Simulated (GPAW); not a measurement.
Crystal: TaC.

```
Ta C
1.0
     0.00000    2.22300    2.22300
     2.22300    0.00000    2.22300
     2.22300    2.22300    0.00000
Ta C
1 1
Direct
  0.00000 0.00000 0.00000
  0.50000 0.50000 0.50000
```

* Program: GPAW 26.7.0
* Task: single point
* Functional: PBE
* Potentials or basis: GPAW PAW data sets (gpaw-data 1.2.1)
* Cutoff: 800 eV
* Basis: pw
* k mesh: 10 × 10 × 10
* Occupations: fermi-dirac, width 0.05 eV
* Spin: no spin polarisation

On this cell: pressure 7.3 GPa; largest force zero by symmetry; band gap on the k mesh none (metal or under the smearing width).

The same run follows on a disturbed copy (atoms moved at random, drawn with an rms of 0.05 Å):

```xyz
2
Lattice="0.0000 2.2230 2.2230 2.2230 0.0000 2.2230 2.2230 2.2230 0.0000" Properties=species:S:1:pos:R:3 pbc="T T T"
Ta   -0.0618   -0.0140   -0.0017
C     2.2275    2.2259    2.2013
```

Question: What does the disturbed cell give?

Answer: The energy (extrapolated to zero smearing) moves by +17.2 meV/atom; pressure 8.0 GPa; largest force 0.974 eV/Å; band gap on the k mesh none (metal or under the smearing width).

Forces on the atoms (eV/Å):
```
Ta   0.909  0.224 -0.266
C   -0.909 -0.224  0.266
```

Stress tensor (GPa, compression positive):
```
 9.58 -0.01  0.01
-0.01  7.23  0.00
 0.01  0.00  7.30
```

Of two timed runs behind this (PBE single point; inputs of 2 atoms), the shorter needed 25 s of wall time and the longer 82 s, on one thread of AMD EPYC 9R45 (Zen 5) or Intel Xeon Platinum 8375C (Ice Lake). The hosts were shared with other jobs.
